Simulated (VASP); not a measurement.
# Find the fault: BN, excitons with model screening

BN, F-43m (no. 216), 2 atoms in the cell. PBE, BSE with a model dielectric function; PAW potentials N_GW, B_GW (PBE set).

The run ends normally, but its results are wrong: first bright excitation 10.128 in place of 9.385 eV; spectrum broadened by 0.3 eV (imaginary part of ε) off by up to 93 % of the largest value.

The input:

INCAR.step1:
```
SYSTEM = BN
PREC = Accurate ; ENCUT = 420
ISMEAR = 0 ; SIGMA = 0.02
EDIFF = 1E-8 ; LASPH = .True.
KPAR = 4 ; LWAVE = .False.
LCHARG = .False. ; LEPSILON = .True.
LRPA = .True.
```

INCAR.step2, as INCAR.step1 but for:
```
- LWAVE = .False.
- LEPSILON = .True.
- LRPA = .True.
+ LWAVE = .True.
```

INCAR.step3, as INCAR.step2 but for:
```
- EDIFF = 1E-8
+ EDIFF = 1E-7
+ ALGO = Exact
+ NELM = 1
+ LOPTICS = .True.
+ ISTART = 1
+ NBANDS = 47
+ NEDOS = 2000
```

INCAR.step4:
```
SYSTEM = BN
PREC = Accurate ; ENCUT = 420
ISMEAR = 0 ; SIGMA = 0.02
LASPH = .True. ; KPAR = 4
LWAVE = .True. ; LCHARG = .False.
ALGO = EVGW0 ; NELMGW = 1
ISTART = 1 ; NBANDS = 47
ENCUTGW = 120 ; NOMEGA = 48
NBANDSGW = 20 ; PRECFOCK = Fast
```

INCAR.step5:
```
SYSTEM = BN
PREC = Accurate ; ENCUT = 420
ISMEAR = 0 ; SIGMA = 0.02
EDIFF = 1E-7 ; LASPH = .True.
KPAR = 4 ; LWAVE = .True.
LCHARG = .False. ; LOPTICS = .True.
NBANDS = 16 ; NEDOS = 2000
```

INCAR.step6:
```
SYSTEM = BN
PREC = Accurate ; ENCUT = 420
ISMEAR = 0 ; SIGMA = 0.02
EDIFF = 1E-7 ; LASPH = .True.
KPAR = 4 ; LWAVE = .False.
LCHARG = .False. ; ALGO = TDHF
NBANDS = 16 ; NBANDSO = 3
NBANDSV = 4 ; IBSE = 2
NBSEEIG = 4 ; LHARTREE = .True.
LADDER = .False. ; LFXC = .False.
LHFCALC = .True. ; LMODELHF = .True.
AEXX = 0.2296 ; HFSCREEN = 1.7
SCISSOR = 1.346 ; ENCUTGW = 120
PRECFOCK = Normal ; ANTIRES = 0
OMEGAMAX = 25 ; CSHIFT = 0.15
NOMEGA = 1000 ; ISTART = 1
```

KPOINTS.step1:
```
k-points
0
Gamma
  13 13 13
```

KPOINTS.step2:
```
k-points
0
Gamma
  4 4 4
```

KPOINTS.step5:
```
Automatic mesh
0
Gamma
  6 6 6
  0 0 0
```

POSCAR:
```
BN
1.0
    0.0000000000      1.8130010000      1.8130010000
    1.8130010000      0.0000000000      1.8130010000
    1.8130010000      1.8130010000      0.0000000000
N B
1 1
Direct
    0.2500000000      0.2500000000      0.2500000000
    0.0000000000      0.0000000000      0.0000000000
```

Commands (each step's output is kept before the next begins):
```
cat potpaw_PBE.64/N_GW/POTCAR potpaw_PBE.64/B_GW/POTCAR > POTCAR
cp INCAR.step1 INCAR
cp KPOINTS.step1 KPOINTS
mpirun -np 4 vasp_std > vasp.out
rm WAVECAR CHG
cp INCAR.step2 INCAR
cp KPOINTS.step2 KPOINTS
mpirun -np 4 vasp_std > vasp.out
cp INCAR.step3 INCAR
mpirun -np 4 vasp_std > vasp.out
cp INCAR.step4 INCAR
mpirun -np 4 vasp_std > vasp.out
rm W*.tmp WAVECAR CHG WAVEDER
cp INCAR.step5 INCAR
cp KPOINTS.step5 KPOINTS
mpirun -np 4 vasp_std > vasp.out
cp INCAR.step6 INCAR
mpirun -np 4 vasp_std > vasp.out
```

## Answer

Cause: electron-hole attraction switched off. LADDER = False leaves out the attraction between electron and hole, which lowers and sharpens the first peaks.

Changes that mend it:
```
(step 6)
- LADDER = False
+ LADDER = True
```

The working inputs serve as the yardstick here. Their own meshes and cutoffs needn't be converged.

Run times: 3 timed runs behind this (inputs of 2 atoms) needed 34 s to 15 min of wall time each, on 4 MPI ranks of Intel Xeon 6975P-C (Granite Rapids). Among them: PBE relaxation, 15 min. The hosts were shared with other jobs, which can slow a run.
